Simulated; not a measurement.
CH3CN on a (001) slab of MoSe$_{2}$ (R3m (No. 160)), 3 planes, outer planes Se (top) and Se (bottom), 1 a cell of 37.3 Å², relaxed and still whole (its atoms last):

```xyz
18
Lattice="6.5654 0.0000 0.0000 -3.2827 5.6858 0.0000 0.0000 0.0000 22.9434" Properties=species:S:1:pos:R:3 pbc="T T T"
Se    3.2827    1.8953    8.0000
Se    1.6413    4.7381    8.0000
Se    0.0000    1.8953    8.0000
Se   -1.6413    4.7381    8.0000
Mo    1.6416    2.8423    9.6758
Mo    3.2810   -0.0012    9.6768
Mo   -1.6421    2.8441    9.6765
Mo    0.0014   -0.0001    9.6730
Se    3.2815    1.8945   11.3514
Se    1.6437    4.7369   11.3460
Se   -0.0001    1.8954   11.3504
Se   -1.6437    4.7386   11.3527
C     4.8226    0.6916   14.7969
C     3.8325   -0.3690   14.7237
N     3.0424   -1.2203   14.6687
H     5.7430    0.3206   15.2666
H     5.0696    1.0529   13.7895
H     4.4418    1.5396   15.3799
```

These are results of DFT PBE+D3(BJ), scalar-relativistic, plane waves, PAW, not measurements. Plane waves to 420 eV, a k mesh through Γ of 3×3×1 on the computed 18-atom cell and Gaussian smearing (0.05 eV); no spin polarisation. The cell repeats along c with a dipole correction in the vacuum.

It binds with 0.39 eV a molecule against the clean slab and the free molecule (no zero-point or thermal terms); its shortest contact is H–Se 2.98 Å. Take first-order desorption with no barrier to adsorption, no reaction on the face and an assumed prefactor of 10^13 s⁻¹.

(1) How long does a molecule stay at 400 K?

(2) Where does its peak lie in a desorption experiment heated at 2 K/s?

(3) Is this physisorption or chemisorption?

Results:

(1) τ = ν⁻¹·exp(E/k_BT) with k_BT = 0.0345 eV: E/k_BT = 11.3, so τ ≈ 8×10^-9 s. At about one hit a site a second (10⁻⁶ mbar) the coverage is near τ × 1 s⁻¹, so a layer needs roughly 1×10^2 mbar.

(2) The peak obeys E/(k_B·T_p²) = (ν/β)·exp(−E/k_BT_p). Solving gives T_p ≈ 147 K (E/k_BT_p = 30.8). An error of 0.1 eV in E moves it by about 38 K, and larger molecules have larger prefactors, which lowers it.

(3) The tightest contact, C–Se 3.60 Å, is 1.84 times the sum of covalent radii, and deformation and lateral interaction add up to -0.13 eV; under 0.01 e cross the plane between them. This is physisorption.

The reference crystal is a form of MoSe2, which isn't its usual structure.

Wall times, where recorded: PBE+D3(BJ) single point (3 runs, 6 to 18 atoms), 5.4 to 28 s each on 4 threads; PBE+D3(BJ) cell relaxation (3 atoms), 42 s on one thread; PBE+D3(BJ) relaxation (4 runs, 6 to 18 atoms), 35 s to 14 min each on 4 threads. They ran on various AMD EPYC, Arm Neoverse and Intel Xeon processors. Launch command of the longest: `dft run input.yaml --threads 4 --pin off --max-ram 10240MiB --backend cpu --events-out ev --progress --plain --runs-dir out`. This isn't a like-for-like benchmark. The hosts were shared, and the program was a development build.
